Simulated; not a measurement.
The cell is COD entry 9008337, as deposited and not checked against the literature; nothing was relaxed.

An input for LaTe2: DFT, PBE, all-electron LAPW, scalar-relativistic.

```yaml
crystal:
  lattice:
    - [4.556, 0.0, 0.0]
    - [0.0, 4.556, 0.0]
    - [0.0, 0.0, 9.176]
  atoms:
    - { symbol: La, position: [0.5, 0.0, 0.275] }
    - { symbol: La, position: [0.0, 0.5, 0.725] }
    - { symbol: Te, position: [0.0, 0.0, 0.0] }
    - { symbol: Te, position: [0.5, 0.5, 0.0] }
    - { symbol: Te, position: [0.5, 0.0, 0.638] }
    - { symbol: Te, position: [0.0, 0.5, 0.362] }
kpoints:
  mp_grid: { grid: [6, 6, 3] }
  band_path:
    path:
      - [0.0, 0.0, 0.0]
      - [0.0, 0.5, 0.0]
      - [0.5, 0.5, 0.0]
      - [0.0, 0.0, 0.0]
      - [0.0, 0.0, 0.5]
      - [0.0, 0.5, 0.5]
      - [0.5, 0.5, 0.5]
      - [0.0, 0.0, 0.5]
      - [0.0, 0.5, 0.0]
    npoints: 8
scf:
  occupations: { method: fermi_dirac, width: 0.05 }
hamiltonian:
  xc: pbe
  pseudopotentials: { kind: all_electron, lapw: { basis_error: 0.001 } }
output:
  forces: true
  stress: true
  eigenvalues: true
  populations: true
  dos: { projected: true, de: 0.2, e_range: [-14, 8] }
```

Set-up and iterations as logged by the program (the results part is left out, to be predicted):

```
La: projections on atomic orbitals take those of the free atom 1s2 2s2 2p6 3s2 3p6 3d10 4s2 4p6 4d10 4f0 5s2 5p6 5d1 6s2, of charge +0.00 (hamiltonian.pseudopotentials.projection_atoms)
Te: projections on atomic orbitals take those of the free atom 1s2 2s2 2p6 3s2 3p6 3d10 4s2 4p6 4d10 5s2 5p4, of charge +0.00 (hamiltonian.pseudopotentials.projection_atoms)
LAPW: plane waves up to 6.649 Å⁻¹, error target 1.0e-3 eV per atom; small_component_spin mean_spin; Te in spheres of 1.611 Å, 24 of its electrons in bands, Dirac shells []; La in spheres of 1.611 Å, 29 of its electrons in bands, Dirac shells []
Engine: dft
Pseudopotentials: kind: all_electron
Pseudopotential: La, LAPW, valence charge 29, Koelling and Harmon's equation, gaussian nucleus
Pseudopotential: Te, LAPW, valence charge 24, Koelling and Harmon's equation, gaussian nucleus
Functional definition: PBE
  parameter kappa = 0.804
  parameter beta = 0.06672455060314922
  exchange = pbe_x(kappa = kappa, mu = beta*pi^2/3)
  correlation = pbe_c(beta = beta)
Crystal: 6 atoms, lattice volume = 190.467 Å³
Basis set: ecut = 168.45910744115892 eV, 943 PW (Γ), exchange–correlation at level 2
Bands: 93, of which v1, the nominal top of the filled ones, is band 77 counted from 1 (76 counted from 0)
Symmetry: 16 space group operations
Space group: P4/nmm (ITA 129), of the structure as read, at distance tolerance 5.8e-5 Å
k-points: 20 of 108
Non-local potential: La, projectors of the file, none
Non-local potential: Te, projectors of the file, none
Initial density: superposition of atomic densities (chi_scale 0.1, normalization cell, long waves kept (reshape's long-wave potential 0.33 eV rms))
Initial wavefunctions: plane waves of lowest kinetic energy (no species holds an atomic orbital)
Functional: x = pbe(κ = 0.804, μ = 0.2195149727645171), c = pbe(β = 0.06672455060314922)
iter 1 solved again at ethr=7.07e-4 eV; its pass at ethr=1.00e-1 eV (dr2=1.09e0 eV) is discarded
SCF iter   1: F=—  HF=-1201762.461032 eV  |F-HF|=—  |Δ(HF+E_count)|=         —  Δρ=1.32e-2  dr2=1.09e0  ethr=7.07e-4  ⟨swp⟩=2.0  Hψ=11654  notcnv=0
SCF iter   2: F=—  HF=-1201762.327164 eV  |F-HF|=—  |Δ(HF+E_count)|=   1.34e-1  Δρ=1.00e-2  dr2=4.88e-1  ethr=7.07e-4  ⟨swp⟩=2.3  Hψ=6147  notcnv=0
SCF iter   3: F=—  HF=-1201762.269611 eV  |F-HF|=—  |Δ(HF+E_count)|=   5.76e-2  Δρ=6.36e-3  dr2=2.47e-1  ethr=3.17e-4  ⟨swp⟩=2.0  Hψ=6134  notcnv=0
SCF iter   4: F=—  HF=-1201762.258287 eV  |F-HF|=—  |Δ(HF+E_count)|=   1.13e-2  Δρ=2.99e-3  dr2=7.58e-2  ethr=1.60e-4  ⟨swp⟩=2.0  Hψ=5575  notcnv=0
SCF iter   5: F=—  HF=-1201762.260049 eV  |F-HF|=—  |Δ(HF+E_count)|=         —  Δρ=9.60e-4  dr2=7.99e-3  ethr=4.92e-5  ⟨swp⟩=2.0  Hψ=5863  notcnv=0
the basis was enlarged: its passes take 584.4 KiB over the memory plan, 2 of 2 planned eigensolver slots
SCF iter   6: F=—  HF=-1201762.258283 eV  |F-HF|=—  |Δ(HF+E_count)|=   1.77e-3  Δρ=5.53e-4  dr2=3.65e-3  ethr=5.19e-6  ⟨swp⟩=2.0  Hψ=5827  notcnv=0
SCF iter   7: F=—  HF=-1201762.258058 eV  |F-HF|=—  |Δ(HF+E_count)|=   2.25e-4  Δρ=2.52e-4  dr2=8.83e-4  ethr=2.37e-6  ⟨swp⟩=2.0  Hψ=5825  notcnv=0
SCF iter   8: F=—  HF=-1201762.257948 eV  |F-HF|=—  |Δ(HF+E_count)|=   1.10e-4  Δρ=1.46e-4  dr2=2.01e-4  ethr=5.73e-7  ⟨swp⟩=2.6  Hψ=5845  notcnv=0
SCF iter   9: F=—  HF=-1201762.257950 eV  |F-HF|=—  |Δ(HF+E_count)|=   1.66e-6  Δρ=7.40e-5  dr2=2.80e-5  ethr=1.31e-7  ⟨swp⟩=2.1  Hψ=5830  notcnv=0
SCF iter  10: F=—  HF=-1201762.257945 eV  |F-HF|=—  |Δ(HF+E_count)|=   4.98e-6  Δρ=2.68e-5  dr2=3.78e-6  ethr=1.82e-8  ⟨swp⟩=3.0  Hψ=5888  notcnv=0
SCF iter  11: F=—  HF=-1201762.257944 eV  |F-HF|=—  |Δ(HF+E_count)|=   8.15e-8  Δρ=1.23e-5  dr2=4.20e-7  ethr=2.45e-9  ⟨swp⟩=3.0  Hψ=5988  notcnv=0
SCF iter  12: F=—  HF=-1201762.257945 eV  |F-HF|=—  |Δ(HF+E_count)|=   2.74e-7  Δρ=5.19e-6  dr2=1.23e-7  ethr=2.73e-10  ⟨swp⟩=3.0  Hψ=5985  notcnv=0
iter 13 solved again at ethr=5.90e-12 eV; its pass at ethr=8.01e-11 eV (dr2=9.09e-9 eV) is discarded
SCF iter  13: F=-1201762.257945 eV  HF=-1201762.257945 eV  |F-HF|=9.31e-10  |Δ(HF+E_count)|=   9.78e-9  Δρ=1.49e-6  dr2=9.08e-9  ethr=1.04e-11 (applied; sched 5.90e-12)  ⟨swp⟩=2.0  Hψ=9752  notcnv=0
```

(1) What pressure will this run report?

(2) How large will the largest force be?

(3) Is there a band gap?

Results:

(1) 0.88 GPa (positive in compression).

(2) 0.144 eV/Å.

(3) none: bands cross the Fermi level, a metal.

Time and hardware: the run behind this (6 atoms in its input) took 72 s on 2 threads (processor not recorded). The program was a development build.
